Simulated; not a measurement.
Runs of the program on CsBr. Symmetry: Pm-3m, No. 221, cubic system. The conventional cell has a = 4.326 Å, b = 4.326 Å, c = 4.326 Å, α = 90.00°, β = 90.00°, γ = 90.00°. Cs (site symmetry m-3m) has 8 Br at 3.75 Å as nearest neighbours. Br (site symmetry m-3m) has 8 Cs at 3.75 Å as nearest neighbours. The cell comes from a database or a generator and needn't be the stable form of this composition.

```tsv
task	level	potentials or basis	k mesh	cutoff (eV)	basis error allowed	gap on the mesh (eV)	pressure (GPa)
band structure	r2SCAN	all-electron LAPW, scalar-relativistic	6 × 6 × 6	100	0.001 eV/atom	5.18	0.0
band structure	LDA	all-electron LAPW, scalar-relativistic	6 × 6 × 6	100	0.001 eV/atom	4.03	(a)
band structure	PBEsol	all-electron LAPW, scalar-relativistic	6 × 6 × 6	100	0.001 eV/atom	(c)	-0.8
single point	HSE06	all-electron PAW datasets made for the crystal	4 × 4 × 4	340	-	(b)	0.3
```

Alike in all rows: no spin polarisation; cell as given; smearing fermi-dirac 0.05 eV.

Problem. Estimate the missing entries.

Solution. (a) -2.0; (b) 5.59; (c) 4.23.

Caveats: spin-orbit coupling is left out, which moves the levels of the heavy elements.

A k mesh can miss the band edges, and the runs leave out spin-orbit coupling on Br, Cs.

The runs don't all hold the same shells in valence.

Runs at the PBE level aren't shown here.

Wall-clock times with 2 atoms in the input: PBEsol band structure, 6.5 s; LDA band structure, 10 s; r2SCAN band structure, 10 s; HSE06 single point, 2.4 min. They ran on one thread of Intel Xeon at 2.7 GHz. This isn't a like-for-like benchmark. The hosts were shared, so the times are rough. The program was a development build.
